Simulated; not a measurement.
The system is LaP.

```
La P
1.0
     0.00000    3.01250    3.01250
     3.01250    0.00000    3.01250
     3.01250    3.01250    0.00000
La P
1 1
Direct
  0.00000 0.00000 0.00000
  0.50000 0.50000 0.50000
```

```yaml
Program: an electronic-structure code
Task: relaxation of cell and atoms
Functional: RPBE
Dispersion: D3(BJ)
Potentials_or_basis: built-in PAW
Cutoff: "420 eV (not typed: the program's choice for these potentials)"
k_mesh: 8 × 8 × 8
Occupations: fermi-dirac, width 0.05 eV
Spin: no spin polarisation
```

At the start: volume 27.34 Å³/atom.

Question: Where does the relaxation end?

Answer: It ends after 6 steps and the volume is 21.75 Å³/atom (-20.4 %); space group Fm-3m (No. 225, to 0.05 Å).

Step by step:
```csv
step,energy change (eV),largest force (eV/Å),volume (Å³)
1,0.0000,0.0000,54.68
2,-0.6444,0.0000,47.07
3,-0.7216,0.0000,42.02
4,-0.7408,0.0000,43.63
5,-0.7409,0.0000,43.51
6,-0.7402,0.0000,43.51
```

Final structure:
```xyz
2
Lattice="0.0000 2.7916 2.7916 2.7916 0.0000 2.7916 2.7916 2.7916 0.0000" Properties=species:S:1:pos:R:3 pbc="T T T"
La    0.0000    0.0000    0.0000
P     2.7916    2.7916    2.7916
```

Caveat: the volume moved by over 15 %; the plane-wave basis is chosen anew once the cell has moved, so the energies of steps on either side of that aren't comparable; the volume moved by -20 % from the deposited cell, more than functionals usually miss; pairwise dispersion overbinds metals, which lowers pressure and volume; the PAW data sets come from PBE, with cores solved anew for the run's functional, which leaves a small shift of forces and pressure.

Cost: a run of the RPBE+D3(BJ) cell relaxation behind this (2 atoms in its input) took 9.9 s of wall time on one thread of Intel Xeon at 2.3 GHz, with a peak memory of 0.4 GiB. Command: `dft run input.yaml --threads 1 --pin off --max-ram 3584MiB --backend cpu --events-out ev --progress --plain --runs-dir out`. The host was shared, and the program was a development build.
